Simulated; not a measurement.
All-electron card of Ca2AsI

```yaml
crystal:
  lattice:
    - [2.19850, 1.26930, 7.43000]
    - [-2.19850, 1.26930, 7.43000]
    - [0.00000, -2.53861, 7.43000]
  atoms:
    - { symbol: Ca, position: [0.23130, 0.23130, 0.23130] }
    - { symbol: Ca, position: [0.76870, 0.76870, 0.76870] }
    - { symbol: As, position: [0.50000, 0.50000, 0.50000] }
    - { symbol: I, position: [0.00000, 0.00000, 0.00000] }
```

Atoms are numbered in the order listed.

The cell is COD entry 1538039, as deposited and not checked against the literature; nothing was relaxed.

Spin–orbit coupling is left out, though it moves levels of the heavy atoms by tenths of an eV or more.

All numbers are computed: DFT, PBE, all-electron LAPW, scalar-relativistic; DFT, PBE, PAW with the program's default frozen-core files, scalar-relativistic; DFT, PBE, all-electron PAW with datasets made for the crystal, scalar-relativistic.

For LAPW: a Γ-centred 7×7×7 k mesh, Fermi–Dirac smearing of 0.03 eV, basis error target 1 meV/atom, no spin polarisation. PAW takes a cutoff of 420 eV at this cell. The crystal-made all-electron datasets (AE datasets) take a cutoff of 280 eV at this cell. The runs share mesh, smearing and spin set-up. Values come from LAPW unless marked.

Spin–orbit coupling is left out, which moves gradients at and beside heavy atoms by some per cent and at worst by a factor of two.

| Quantity | Value |
| --- | --- |
| Pressure at this cell | 0.29 GPa |
| Löwdin charges (with 0.59 e of the cell spilling out of the atomic basis, so their sizes and signs hang on that basis) | Ca1 1.52, As3 -1.83, I4 -0.63 e |
| Largest force | 0.008 eV/Å on Ca1 |
| Field gradients Vzz (crystal-made datasets) | Ca1 1.62 (η = 0.00), As3 2.28 (η = 0.00), I4 3.08 (η = 0.00) in 10²¹ V/m² |
| Smallest direct gap on the path | 1.85 eV |
| Stress xx, yy, zz (compression positive) | 0.19, 0.19, 0.50 GPa |
| Volume per atom | 209.9 bohr³ |

Task: Bader charges (from the PAW run): what does the calculation give?

Result: Ca1 +1.40, As3 -1.94, I4 -0.85 e.

Task: Give the computed value. Band gap.

Result: 1.55 eV, indirect from Γ to F (0.5, 0, 0.5).

Run times: 3 timed runs behind this (inputs of 4 atoms) took 52 to 82 s of wall time each, on one thread (processor not recorded). Launch command: `dft run input.yaml --threads 1 --pin off --max-ram 3072MiB --backend cpu --events-out ev --progress --plain --runs-dir out`. The program was a development build.
